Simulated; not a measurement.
SnSe:

```
CELL_PARAMETERS angstrom
0.00000 3.01000 3.01000
3.01000 0.00000 3.01000
3.01000 3.01000 0.00000
ATOMIC_POSITIONS crystal
Sn 0.00000 0.00000 0.00000
Se 0.50000 0.50000 0.50000
```

Measurements of this composition are mostly on another form, of space group No. 62.

* Program: an electronic-structure code
* Task: relaxation of cell and atoms
* Functional: RPBE
* Dispersion: D3(BJ)
* Potentials or basis: built-in PAW
* Cutoff: 420 eV (not typed: the program's choice for these potentials)
* k mesh: 8 × 8 × 8
* Occupations: fermi-dirac, width 0.05 eV
* Spin: no spin polarisation

At the start: volume 27.27 Å³/atom.

Problem. Where does the relaxation end?

Solution. It ends after 6 steps and the volume is 22.29 Å³/atom (-18.3 %); space group Fm-3m (No. 225, to 0.05 Å).

The path:
```tsv
step	energy change (eV)	largest force (eV/Å)	volume (Å³)
1	0.0000	0.0000	54.54
2	-0.3744	0.0000	46.95
3	-0.3988	0.0000	43.55
4	-0.4049	0.0000	44.66
5	-0.4049	0.0000	44.57
6	-0.4033	0.0000	44.57
```

Final structure:
```yaml
crystal:
  lattice:
    - [0.00000, 2.81411, 2.81411]
    - [2.81411, 0.00000, 2.81411]
    - [2.81411, 2.81411, 0.00000]
  atoms:
    - { symbol: Sn, position: [0.00000, 0.00000, 0.00000] }
    - { symbol: Se, position: [0.50000, 0.50000, 0.50000] }
```

Caveat: the volume moved by over 15 %; the plane-wave basis is chosen anew once the cell has moved, so the energies of steps on either side of that aren't comparable; the volume moved by -18 % from the deposited cell, more than functionals usually miss; the PAW data sets come from PBE, with cores solved anew for the run's functional, which leaves a small shift of forces and pressure.

Timing: the RPBE+D3(BJ) cell relaxation behind this (2 atoms in its input) needed 5.5 s of wall time on 2 threads of Arm Neoverse V1, with a peak memory of 0.35 GiB. Launch command: `dft run input.yaml --threads 2 --pin off --max-ram 5632MiB --backend cpu --events-out ev --progress --plain --runs-dir out`. The host was shared with other jobs. The program was a development build.
